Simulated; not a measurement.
## CuPt: the effect of functional

The system is CuPt.

```
Pt Cu
1.0
     1.34389    0.77589    4.18709
    -1.34389    0.77589    4.18709
     0.00000   -1.55179    4.18709
Pt Cu
1 1
Direct
  0.50000 0.50000 0.50000
  0.00000 0.00000 0.00000
```

The cell comes from a database or a generator and needn't be the stable form of this composition.

The cell isn't the ideal one: volume scaled by 0.96.

Alike in all runs:

| Quantity | Value |
| --- | --- |
| Program | unnamed code |
| Task | single point |
| Potentials or basis | all-electron LAPW, scalar-relativistic |
| Cutoff | 297 eV (chosen from the basis error) |
| Basis error allowed | 0.001 eV/atom |
| k mesh | 11 × 11 × 11 |
| Occupations | fermi-dirac, width 0.05 eV |
| Spin | no spin polarisation |

One run gave: pressure 9.4 GPa. Which functional did it use?
A. r2SCAN
B. LDA
C. PBEsol

A.

```tsv
functional	pressure (GPa)
LDA	-0.6
PBEsol	5.6
r2SCAN	9.4
```

Run times: 3 timed runs behind this (inputs of 2 atoms) needed 55 to 92 s of wall time each, on one thread of Arm Neoverse N1 or Arm Neoverse V1. The hosts were shared, and the program was a development build.
